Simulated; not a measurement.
A plane-wave DFT run (scalar-relativistic PAW potentials unless the input names others): input and command.

```yaml
crystal:
  lattice:
    - [2.8440907806, 0.0, 0.0]
    - [-1.4220453903, 2.4630548667, 0.0]
    - [0.0, 0.0, 9.3340032373]
  atoms:
    - { symbol: Al, position: [0.0, 0.0, 0.0] }
    - { symbol: Al, position: [0.3333333333, 0.6666666667, 0.25] }
    - { symbol: Al, position: [0.0, 0.0, 0.5] }
    - { symbol: Al, position: [0.6666666667, 0.3333333333, 0.75] }
basis:
  ecutwfc: 500
kpoints:
  mp_grid: { grid: [18, 17, 7] }
hamiltonian:
  xc: r2scan
scf:
  occupations: { method: gaussian, width: 0.1 }
  max_iter: 80
output:
  forces: true
  eigenvalues: true
  stress: true
```

```bash
dft run input.yaml --threads 1 --pin off --max-ram 2560MiB --backend cpu --events-out ev --progress --plain --runs-dir out
```

Abridged log:
```
Warning: crystal.symmetry: narrowed to the stabiliser of the k-point mesh — unitary ops 24 → 4; excluded 20 operations that carry a point of the 18×17×7 mesh (shift [0, 0, 0]) off the mesh (the run samples exactly the mesh kpoints.mp_grid names, as under crystal.symmetry.detect: false, and its converged state has the mesh's symmetry, not the crystal's; ε∞, the Born charges and the force constants of a linear response (`dielectric:` by the response, `phonons.method: dfpt`) are averaged over those of the crystal's operations that the state keeps within a tolerance, where `mesh_tensors`, `unavera ...
Basis set: ecut = 500 eV, 1655 PW (Γ), exchange–correlation on 96×96×288 points (64 copies of the dense FFT grid, shifted against one another)
Bands: 10, of which v1, the nominal top of the filled ones, is band 6 counted from 1 (5 counted from 0)
Symmetry: 4 space group operations
k-points: 616 of 2142
SCF iter   1: F=—  HF=-2161.545996 eV  |F-HF|=—  |Δ(HF+E_count)|=         —  Δρ=3.51e-3  dr2=8.73e-3  dr2_τ=1.74e-2  ethr=1.77e-3  ⟨swp⟩=6.9  Hψ=52205  notcnv=0
SCF iter   2: F=—  HF=-2161.574806 eV  |F-HF|=—  |Δ(HF+E_count)|=   2.88e-2  Δρ=2.94e-3  dr2=6.29e-3  dr2_τ=1.67e-5  ethr=7.27e-5  ⟨swp⟩=2.0  Hψ=17035  notcnv=0  defer=222
SCF iter   3: F=—  HF=-2161.573601 eV  |F-HF|=—  |Δ(HF+E_count)|=   1.21e-3  Δρ=3.89e-4  dr2=8.01e-5  dr2_τ=4.44e-6  ethr=5.24e-5  ⟨swp⟩=1.0  Hψ=5940  notcnv=0  defer=222
SCF iter   4: F=—  HF=-2161.573632 eV  |F-HF|=—  |Δ(HF+E_count)|=   3.16e-5  Δρ=1.48e-4  dr2=1.18e-5  dr2_τ=3.54e-7  ethr=6.68e-7  ⟨swp⟩=2.3  Hψ=9625  notcnv=0  defer=222
SCF iter   5: F=—  HF=-2161.573643 eV  |F-HF|=—  |Δ(HF+E_count)|=   1.04e-5  Δρ=6.46e-5  dr2=1.18e-5  dr2_τ=4.07e-8  ethr=9.87e-8  ⟨swp⟩=2.0  Hψ=8905  notcnv=0  defer=222
SCF iter   6: F=-2161.573640 eV  HF=-2161.573640 eV  |F-HF|=2.90e-8  |Δ(HF+E_count)|=   3.27e-6  Δρ=1.11e-5  dr2=9.49e-8  dr2_τ=7.29e-10  ethr=8.33e-10  ⟨swp⟩=5.2  Hψ=35713  notcnv=0
SCF 1 converged in 6 iterations: F = -2161.573640 eV  dr2 = 9.49e-8
SCF converged after 6 iterations
Free energy (F): -2161.573640 eV
Harris-Foulkes:  -2161.573640 eV  (|F-HF|=2.90e-8)
Internal energy: -2161.566786 eV  (E = F + TS)
E sigma→0 (E₀):  -2161.570213 eV
Entropy (-TS):   -0.006854 eV (-1.713 meV/atom)
Fermi energy:    8.067644 eV
--- Forces (eV/Å), atoms counted from 1 ---
  atom   1  Al     0.00000000     0.00000000     0.00000000
  atom   2  Al    -0.00203441     0.00061603     0.00000000
  atom   3  Al     0.00000000     0.00000000     0.00000000
  atom   4  Al     0.00203441    -0.00061603     0.00000000
--- Stress (GPa, compression-positive) ---
       -2.067785       0.152138       0.000000
        0.152138      -2.101336       0.000000
        0.000000       0.000000      -1.852421
  P = ⅓ Tr σ = -2.0072 GPa (-20.072 kbar)
```

One setting here is unusual or wrong in general: a mesh that breaks the symmetry (kpoints.mp_grid.grid: [18, 18, 6] → [18, 17, 7]). For this cell it did little harm to the result: the run converged in 6 SCF iterations with an energy at zero smearing 0.20 meV/atom above the reference's, pressure -2.01 GPa, largest force 0.002 eV/Å, no gap on the mesh. The program drops the symmetry operations that the mesh breaks, which leaves more k-points to solve, 616 here. The stress tensor, though, breaks the crystal's symmetry by up to 0.15 GPa, which comes from the mesh. A reference run on usual settings, whose relaxation ended at this geometry, converged, and the end of its own relaxation has pressure -2.00 GPa, largest force 0.000 eV/Å, no gap on the mesh (its cell was held, or driven to that pressure on purpose).

The run took 49 s on 1 thread of Intel(R) Xeon(R) Platinum 8259CL CPU @ 2.50GHz (Skylake/Cascade Lake) (shared host), peak memory 1 GiB.